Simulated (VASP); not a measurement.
Crystal: CuPd.

```
CELL_PARAMETERS angstrom
1.51733 -2.19697 0.00000
1.51733 2.19697 0.00000
0.00000 0.00000 4.18800
ATOMIC_POSITIONS crystal
Pd 0.50000 0.50000 0.50000
Cu 0.00000 0.00000 0.00000
```

The cell comes from a database or a generator and needn't be the stable form of this composition.

| Quantity | Value |
| --- | --- |
| Program | VASP 6.6.1 |
| Task | single point |
| Functional | PBEsol |
| Potentials or basis | VASP PAW PBE potentials, release 64 (Pd, Cu) |
| Cutoff | 520 eV |
| k mesh | 11 × 11 × 7 |
| Occupations | fermi-dirac, width 0.05 eV |
| Spin | no spin polarisation |

On this cell: pressure -8.3 GPa; largest force under 0.003 eV/Å; band gap on the k mesh none (metal or under the smearing width).

The same run follows on a disturbed copy (atoms moved at random, drawn with an rms of 0.05 Å):

```xyz
2
Lattice="1.5173 -2.1970 0.0000 1.5173 2.1970 0.0000 0.0000 0.0000 4.1880" Properties=species:S:1:pos:R:3 pbc="T T T"
Pd    1.4962   -0.0181    2.0930
Cu    0.0474    0.0556    0.0285
```

**Question.** What changes?

**Answer.** The energy (extrapolated to zero smearing) moves by +5.0 meV/atom; pressure -8.1 GPa; largest force 0.314 eV/Å; band gap on the k mesh none (metal or under the smearing width).

Forces in eV/Å, atoms in the order of the input:
```
Pd   0.233 -0.026  0.209
Cu  -0.233  0.026 -0.209
```

Stress tensor (GPa, compression positive):
```
-8.32 -0.08  0.33
-0.08 -8.67 -0.02
 0.33 -0.02 -7.44
```

Caveats: the PAW data sets were made with another functional, which shifts forces and pressure a little.

Cost: of two timed runs behind this (PBEsol single point; inputs of 2 atoms), the shorter took 75 s of wall time and the longer 2.6 min, on one MPI rank of Intel Xeon Platinum 8488C (Sapphire Rapids). Launch command: `mpirun -np 1 vasp_std > vasp.out`. The hosts were shared, so the times are rough.
